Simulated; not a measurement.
**PNO: field gradients at two levels of theory**

Cell: a computed structure from the Materials Project (it need not be an observed phase), atoms as given.

Space group Cc (No. 9); a = 13.5863, b = 4.6842, c = 8.8442 Å, β = 128.77°.

```
site  Wyckoff  site symmetry       x       y       z
  P1       4a              1  0.4954  0.5057  0.7494
  P2       4a              1  0.3435  0.7366  0.8503
  P4       4a              1  0.6618  0.7353  0.6492
  N7       4a              1  0.4221  0.7307  0.7784
  N8       4a              1  0.6005  0.3236  0.9361
  N9       4a              1  0.4043  0.3136  0.5653
 O13       4a              1  0.5768  0.7155  0.7125
 O14       4a              1  0.2849  0.0555  0.8047
 O16       4a              1  0.7107  0.0543  0.7041
```

One atom of each set is listed; the run and its k-mesh use a cell of 18 atoms with edges of 7.19, 7.19, 8.84 Å.

First run. All values are calculated (DFT, PBE, plane waves and PAW, scalar-relativistic, 420 eV cutoff, Γ-centred 6×6×4 k-points, Fermi–Dirac smearing 0.02 eV), not measured.

```
site  V_zz (10²¹ V/m²)     η
  P1              7.93  0.24
  P2             -8.25  0.61
  P4             -5.83  0.20
  N7              6.48  0.55
  N8              6.84  0.13
  N9              6.70  0.30
 O13             15.04  0.24
 O14             14.80  0.37
 O16             15.04  0.39
```

Second run. The same atoms and settings, except that the functional is r2SCAN and the cutoff is 500 eV.

Q: Given the first result, estimate the second.

A: 

| site | V_zz | η | change of V_zz |
| --- | --- | --- | --- |
| P1 | 8.24 | 0.24 | +0.31 |
| P2 | -8.59 | 0.62 | -0.34 |
| P4 | -6.10 | 0.21 | -0.27 |
| N7 | 6.49 | 0.56 | +0.01 |
| N8 | 6.87 | 0.14 | +0.03 |
| N9 | 6.73 | 0.31 | +0.03 |
| O13 | 15.26 | 0.25 | +0.22 |
| O14 | 15.03 | 0.37 | +0.23 |
| O16 | 15.28 | 0.40 | +0.24 |

The largest change of V_zz is on P2, from -8.25 to -8.59. In per cent, |V_zz| changes by +4 to +5 on P, 0 on N, +1 to +2 on O (all sites that start above 0.5).

For the second run: At this cell the r2SCAN pressure is -5 GPa, so with r2SCAN the cell would shrink if it were relaxed. The entry's cell may itself be off. The largest force is 0.3 eV/Å, so the atoms aren't at the calculated equilibrium and relaxing them would move these values.

Cost: of two timed runs behind this (inputs of 18 atoms), the shorter took 64 s of wall time and the longer 2 min, on one thread of Intel Xeon Platinum 8488C (Sapphire Rapids). Launch command: `dft run input.yaml --threads 1 --pin off --max-ram 2560MiB --backend cpu --events-out ev --progress --plain --runs-dir out`. The hosts were shared with other jobs. The program was a development build.
